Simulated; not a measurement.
# NiI2 (R-3m): notebook, part 3 of 3

Earlier steps stand in the parts before.

## (6) Projected density of states, PBEsol+U, collinear spin, ferromagnetic start

input.yaml reads:

```yaml
crystal:
  lattice:
    - [1.946, 1.1235236238, 6.5446666667]
    - [-1.946, 1.1235236238, 6.5446666667]
    - [0.0, -2.2470472477, 6.5446666667]
  atoms:
    - { symbol: I, position: [0.75, 0.75, 0.75] }
    - { symbol: I, position: [0.25, 0.25, 0.25] }
    - { symbol: Ni, position: [0.0, 0.0, 0.0], spin: 1.0 }
hamiltonian:
  xc: pbesol
  pseudopotentials: { kind: paw }
  hubbard: { sites: [{ species: Ni, l: d, u_eff: 4.0 }] }
magnetization:
  spin_polarized: true
kpoints:
  mp_grid: { grid: [8, 8, 8] }
scf:
  occupations: { method: fermi_dirac, width: 0.05 }
  n_extra_bands: 7
output:
  forces: true
  stress: true
  eigenvalues: true
  dos: { projected: true, de: 0.05, nscf_kmesh: { grid: [12, 12, 12] } }
```

Potentials or basis: built-in PAW.

The run is started by

```sh
$ dft run input.yaml --threads 2 --pin off --max-ram 5632MiB --backend cpu --events-out ev --progress --plain --runs-dir out
```

The log of the run:

```text
Warning: RAYON_NUM_THREADS=2 ignored (pool sized by the plan → 2); use --threads N
basis.fft_grid_basis auto: the FFT boxes are laid along the combinations [[1, 0, -1], [0, 1, -1], [0, 0, 1]] of the cell's own vectors, 3.892, 3.892 and 6.920 Å long. The dense box has 27×27×48 points. Along the cell's own vectors, as sized, it would have 48×48×48, 3.16 times as many. Of the 12 symmetry operations that the crystal satisfies within crystal.symmetry.tolerance (time reversal apart; of a slab, those that keep its plane) the dense box along the cell's own vectors carries 12, and the one as laid loses 8 of those. basis.fft_grid_basis: typed keeps the cell's own vectors: state it where this run's energies or levels are differenced outside the engine with another run's, or held beside a run that keeps those vectors.
I: projections on atomic orbitals take those of the free atom [Kr] 4d10 5s2 5p5, of charge +0.00 (hamiltonian.pseudopotentials.projection_atoms); the dataset's partial waves leave at most 9.4e-6 of an orbital's norm unspanned inside its sphere
Ni: projections on atomic orbitals take those of the free atom [Ne] 3s2 3p6 3d8 4s2, of charge +0.00 (hamiltonian.pseudopotentials.projection_atoms); the dataset's partial waves leave at most 1.6e-6 of an orbital's norm unspanned inside its sphere
scf.n_extra_bands = 7 over 26 filled bands (N_el = 52.0): the run solves 33 bands
Engine: dft, aarch64-unknown-linux-gnu
Pseudopotentials: kind: paw
Pseudopotential: I, paw, valence charge 17, recommended cutoff 420 eV (normal), I.paw
Pseudopotential: Ni, paw, valence charge 18, recommended cutoff 420 eV (normal), Ni.paw
Functional definition: PBEsol
  exchange = pbesol_x
  correlation = pbesol_c
Crystal: 3 atoms, lattice volume = 85.855 Å³
Basis set: ecut = 420 eV, 1713 PW (Γ), FFT grids on a1−a3, a2−a3, a3, exchange–correlation on 54×54×96 points (8 copies of the dense FFT grid, shifted against one another)
Bands: 33, of which v1, the nominal top of the filled ones, is band 26 counted from 1 (25 counted from 0)
Symmetry: 12 space group operations
Space group: R-3m (ITA 166), of the structure as read, at distance tolerance 4.4e-5 Å
Magnetic group: BNS 166.97 (UNI 1327), of the structure as read, at distance tolerance 4.4e-5 Å
k-points: 65 of 512
Non-local potential: I, projectors of the file, l = 0: 2, l = 1: 2, l = 2: 2, l = 3: 2
Non-local potential: Ni, projectors of the file, l = 0: 3, l = 1: 2, l = 2: 3, l = 3: 1
PAW form: soft (Blöchl's): semilocal exchange-correlation on the pseudo side does not see the compensation charge
PAW frozen core: I, regenerated for the run's functional, and the local potential with it (the file was generated under x = pbe(κ = 0.804, μ = 0.2195149727645171), c = pbe(β = 0.06672455060314922))
PAW frozen core: Ni, regenerated for the run's functional, and the local potential with it (the file was generated under x = pbe(κ = 0.804, μ = 0.2195149727645171), c = pbe(β = 0.06672455060314922))
PAW one-centre angular grid: I, 590 points (default); XC on 64 Gauss nodes
PAW one-centre angular grid: Ni, 590 points (default); XC on 64 Gauss nodes
Initial density: superposition of atomic densities (chi_scale 0.1, normalization cell, long waves kept (reshape's long-wave potential 0.11 eV rms))
Starting moments: Σ|m| = 1 μB on 1 of 3 sites
Initial wavefunctions: pseudopotential atomic-orbital guess
Functional: x = pbesol(κ = 0.804, μ = 0.12345679012345678), c = pbesol(β = 0.046)
SCF iter   1: F=—  HF=-20676.083381 eV  |F-HF|=—  |Δ(HF+E_count)|=         —  Δρ=1.58e-1 (↑6.73e-2 ↓1.58e-1)  dr2=4.89e1  dr2_m=1.67e0  M=0.157 μB ∫|m|=0.170 μB  β_m=0.30  ethr=3.10e-3  ⟨swp⟩=7.8  Hψ=19522  notcnv=0  defer=6
preconditioner: auto → Kerker (q_TF=auto, 2.510 Å⁻¹)  [metal: Δε(μ)=0.004 eV  Ē_g=11.494 eV  σ=0.050 eV  W_gap=0.02  n_scr=28 (ndim 8)  ℏωp=19.6 eV  f_vac=0.045  D(μ)=4.07/eV (n_scr^D=36)]
spin=Collinear: Kerker preconditioning applied to the charge; magnetization (m = ρ↑ − ρ↓) channel mixes plain (no charge-response kernel on spin).
SCF iter   2: F=—  HF=-20669.491719 eV  |F-HF|=—  |Δ(HF+E_count)|=    6.59e0  Δρ=3.66e-2 (↑2.28e-2 ↓3.66e-2)  dr2=7.56e0  dr2_m=2.46e-1  M=0.589 μB ∫|m|=0.606 μB  β_m=0.30  ethr=3.10e-3  ⟨swp⟩=3.3  Hψ=11247  notcnv=0  defer=166
[... 21 lines left out ...]
SCF iter  22: F=—  HF=-20668.617541 eV  |F-HF|=—  |Δ(HF+E_count)|=   2.14e-6  Δρ=3.31e-5 (↑5.64e-6 ↓3.31e-5)  dr2=1.25e-6  dr2_m=1.71e-7  M=2.000 μB ∫|m|=2.047 μB  β_m=0.96  ethr=4.38e-8  ⟨swp⟩=2.0  Hψ=5160  notcnv=0  defer=166
SCF iter  23: F=—  HF=-20668.617541 eV  |F-HF|=—  |Δ(HF+E_count)|=   5.08e-8  Δρ=1.19e-5 (↑5.68e-6 ↓1.19e-5)  dr2=2.45e-7  dr2_m=1.04e-8  M=2.000 μB ∫|m|=2.047 μB  β_m=0.88  ethr=2.40e-9  ⟨swp⟩=1.0  Hψ=4172  notcnv=0  defer=166
iter 24 met the thresholds in force, and the SCF goes on: an eigenvalue changes by 0.62 meV, over its tolerance of 0.50 meV (output.eigenvalues, Limitations)
SCF iter  24: F=-20668.617541 eV  HF=-20668.617541 eV  |F-HF|=7.86e-9  |Δ(HF+E_count)|=   2.07e-8  Δρ=1.51e-6 (↑1.36e-6 ↓1.51e-6)  dr2=1.47e-8  dr2_m=1.65e-10  M=2.000 μB ∫|m|=2.047 μB  β_m=0.90  ethr=1.92e-10  ⟨swp⟩=11.4  Hψ=22717  notcnv=0
SCF iter  25: F=-20668.617541 eV  HF=-20668.617541 eV  |F-HF|=2.16e-9  |Δ(HF+E_count)|=   1.46e-9  Δρ=1.41e-6 (↑4.61e-7 ↓1.41e-6)  dr2=4.85e-9  dr2_m=2.53e-10  M=2.000 μB ∫|m|=2.047 μB  ethr=2.83e-11  ⟨swp⟩=2.0  Hψ=11810  notcnv=0
SCF 1 converged in 25 iterations: F = -20668.617541 eV  dr2 = 4.85e-9
NSCF: frozen V_eff on 189 k-points
SCF converged after 25 iterations
an eigenvalue changed by more than its tolerance at an iteration that met the thresholds in force, so the SCF went on 1 time: the last check found none over its tolerance
Magnetization: 1.9997 μB (26.9998 up, 25.0002 down)
Absolute magnetization: 2.0470 μB (∫|ρ↑−ρ↓|, with the PAW one-centre terms)
Spin contamination: 0.0037 ħ² per cell (⟨S²⟩ above its minimum at these occupations)
Per-site moments (μB) at R_I (Å): [(0.18906615218626904, 1.1465914209511607), (0.18906615218626865, 1.1465914209511603), (1.4111697730224888, 1.1465914209511603)]
Free energy (F): -20668.617541 eV
Harris-Foulkes:  -20668.617541 eV  (|F-HF|=2.16e-9)
Internal energy: -20668.617419 eV  (E = F + TS)
E sigma→0 (E₀):  -20668.617480 eV
Entropy (-TS):   -0.000122 eV (-0.041 meV/atom)
Fermi energy:    8.415480 eV
--- Per-component energies (eV) ---
  E_band       = -1168.217477
  E_kinetic    = 655.860626
  E_local      = -9014.006670  (includes V_loc(G=0)·N_el)
  E_nonlocal   = 466.878065
  E_hartree    = 4232.613662
  E_xc         = -335.426942
  E_vxc        = -361.706831  (∫ρ·V_xc dr)
  E_hubbard    = 0.954506  (on-site DFT+U / exact-exchange correction)
  E_vhub       = -15.255658  (the Hubbard potential's part of the band-sum identity)
  E_paw        = -11072.838690  (= ΣΔE_a)
  E_vpaw       = -1365.220318  (= ΣTr[D̂ρ^β])
  E_aug_tail   = 0.000518  (compensation charges beyond the density's cutoff)
  E_ewald      = -5603.674067
  E_core_change = 1.021573  (= ΣΔE_core)
  E_smearing   = -0.000122  (= −TS)
  E_closure    = 0.000000  (closes the sum)
  Σ components = -20668.617541   (vs F -20668.617541, Δ=0.00e0)
--- Forces (eV/Å), atoms counted from 1 ---
  atom   1  I      0.00000000     0.00000000    -0.81528170
  atom   2  I      0.00000000    -0.00000000     0.81528170
  atom   3  Ni     0.00000000     0.00000000    -0.00000000
  max |Σ_I F_I| component: 2.10e-30 eV/Å
--- Stress (GPa, compression-positive) ---
       -1.273403       0.000000       0.000000
        0.000000      -1.273403       0.000000
        0.000000       0.000000      -3.403614
  P = ⅓ Tr σ = -1.9835 GPa (-19.835 kbar)
--- Band table (eV; the first three rows and the last of 130) ---
  k-point 0 ↑: bands = ["-95.8308", "-56.4265", "-56.3276", "-56.3276", "-36.4698", "-36.4698", "-36.4697", "-36.4697", "-36.4630", "-36.4630", "-36.4614", "-36.4614", "-36.4614", "-36.4606", "-5.3284", "-4.3221", "2.6705", "2.7681", "2.7681", "3.8862", "3.8862", "4.2928", "7.5801", "7.7559", "7.7559", "7.9588", "7.9588", "11.6531", "12.7259", "14.6254", "14.6254", "16.4392", "16.8843"]
  k-point 1 ↑: bands = ["-95.8308", "-56.4265", "-56.3277", "-56.3276", "-36.4698", "-36.4697", "-36.4694", "-36.4693", "-36.4630", "-36.4629", "-36.4616", "-36.4615", "-36.4612", "-36.4605", "-5.2069", "-4.2713", "2.7529", "2.7751", "2.8516", "3.8405", "3.8982", "4.2917", "6.8298", "7.1649", "7.5145", "7.6692", "7.8678", "12.3441", "13.3582", "14.1918", "15.0331", "15.9213", "16.8103"]
  k-point 2 ↑: bands = ["-95.8308", "-56.4264", "-56.3278", "-56.3277", "-36.4697", "-36.4697", "-36.4686", "-36.4685", "-36.4629", "-36.4628", "-36.4620", "-36.4617", "-36.4607", "-36.4601", "-4.8780", "-4.1499", "2.7681", "2.7857", "3.2816", "3.6484", "3.9437", "4.2858", "5.4943", "5.9294", "7.0088", "7.4787", "7.6526", "12.2156", "13.7063", "14.9085", "15.3409", "15.7644", "16.2784"]
  k-point 64 ↓: bands = ["-94.1053", "-54.7019", "-54.6615", "-54.6615", "-36.4276", "-36.4276", "-36.4275", "-36.4275", "-36.4220", "-36.4220", "-36.4218", "-36.4218", "-36.4201", "-36.4199", "-4.8571", "-4.5197", "3.8658", "4.7153", "4.7153", "5.4985", "5.6021", "6.6373", "6.6373", "7.7526", "7.7526", "9.5512", "9.5512", "13.1358", "13.3236", "15.0663", "15.0663", "16.2029", "17.0199"]
Occupation matrices written to <dir>
```

Wall time 48 s (2 threads of Arm Neoverse V1, shared host); peak memory 0.86 GiB.

Results:

```yaml
Free_energy: -20668.6175 eV
Pressure: -2.0 GPa
Largest_force: 0.815 eV/Å
Band_gap_on_the_k_mesh: 0.52 eV, indirect (least direct gap 0.90 eV)
Net_moment: 2.00 μB per cell
Absolute_moment: 2.05 μB per cell
Site_moments: I +0.19; Ni +1.41 μB
```

Forces in eV/Å, atoms in the order of the input:
```
I    0.000  0.000 -0.815
I    0.000  0.000  0.815
Ni   0.000  0.000  0.000
```

Stress tensor (GPa, compression positive):
```
-1.27  0.00  0.00
 0.00 -1.27  0.00
 0.00  0.00 -3.40
```

States per cell in windows of 1 eV (zero at the valence-band top; states under -8 eV left out):
```csv
from (eV),up,down,I 5p up,I 5p down,Ni 3d up,Ni 3d down,Ni 4s up,Ni 4s down
-8.0,0.00,0.00,0.00,0.00,0.00,0.00,0.00,0.00
-7.0,0.00,0.00,0.00,0.00,0.00,0.00,0.00,0.00
-6.0,2.34,0.10,0.44,0.07,1.82,0.02,0.05,0.02
-5.0,2.73,1.43,0.58,0.93,2.04,0.32,0.07,0.14
-4.0,1.63,2.81,0.71,0.70,0.78,2.01,0.10,0.05
-3.0,1.38,2.00,1.19,1.24,0.13,0.70,0.02,0.03
-2.0,1.41,2.25,1.28,1.66,0.09,0.54,0.01,0.01
-1.0,1.50,0.40,1.39,0.36,0.10,0.03,0.00,0.00
0.0,0.00,0.88,0.00,0.22,0.00,0.63,0.00,0.00
1.0,0.00,1.12,0.00,0.41,0.00,0.69,0.00,0.00
2.0,0.13,0.06,0.03,0.01,0.00,0.00,0.07,0.03
3.0,0.57,0.46,0.15,0.12,0.00,0.00,0.30,0.24
4.0,0.41,0.49,0.08,0.12,0.00,0.00,0.15,0.22
5.0,1.05,0.97,0.03,0.03,0.00,0.01,0.04,0.05
6.0,1.52,1.45,0.03,0.03,0.00,0.01,0.02,0.02
7.0,1.34,1.47,0.03,0.03,0.00,0.00,0.02,0.02
```

Eigenvalues of the final occupation matrices:
```tsv
site	spin	trace	eigenvalues
site 1	1	4.98	1.00 1.00 1.00 1.00 1.00
site 1	2	3.60	0.31 0.31 0.99 0.99 0.99
```

Caveat: the magnetic or orbital state may not be the lowest; spin-orbit coupling is left out, which moves the levels of the heavy elements; the PAW data sets come from PBE, with cores solved anew for the run's functional, which leaves a small shift of forces and pressure; the density of states is complete only up to the lowest level of the last band computed.

## (7) Overview

| level | U | hubbard projectors | double counting | gap on the mesh (eV) | pressure (GPa) | moment (μB) | largest force (eV/Å) |
| --- | --- | --- | --- | --- | --- | --- | --- |
| PBEsol | - | - | - | none | -3.5 | 1.91 | 1.03 |
| PBEsol+U | Ni d U = 1 eV | ortho-atomic (the default) | fll (the default) | 0.03 | -3.0 | 1.97 | 0.98 |
| PBEsol+U | Ni d U = 2 eV | ortho-atomic (the default) | fll (the default) | 0.20 | -2.7 | 1.99 | 0.92 |
| PBEsol+U | Ni d U = 3 eV | ortho-atomic (the default) | fll (the default) | 0.36 | -2.3 | 2.00 | 0.87 |
| PBEsol+U | Ni d U = 4 eV | ortho-atomic (the default) | fll (the default) | 0.52 | -2.0 | 2.00 | 0.82 |

Alike in all rows: task projected density of states; potentials or basis built-in PAW; spin collinear, ferromagnetic start; cell as given; k mesh 8 × 8 × 8; cutoff (eV) 420; smearing fermi-dirac 0.05 eV.

On the cell as given the gap runs from zero (PBEsol) to 0.52 eV (PBEsol+U). The pressure there spans -3.5 GPa (PBEsol) to -2.0 GPa (PBEsol+U); a positive pressure means that this level wants a larger cell, a negative one a smaller.

Caveats: the PAW data sets come from PBE, with cores solved anew for the run's functional, which leaves a small shift of forces and pressure; the density of states is complete only up to the lowest level of the last band computed; the magnetic or orbital state may not be the lowest (some runs); spin-orbit coupling is left out, which moves the levels of the heavy elements (some runs); semilocal functionals often make such compounds metallic where correlation or magnetic order opens a gap, which also shifts bond lengths (some runs); forces of over 1 eV/Å show positions far from the minimum, so gaps and moduli don't describe the material at rest (some runs).

Absolute energies hang on the potentials; compare differences alone.
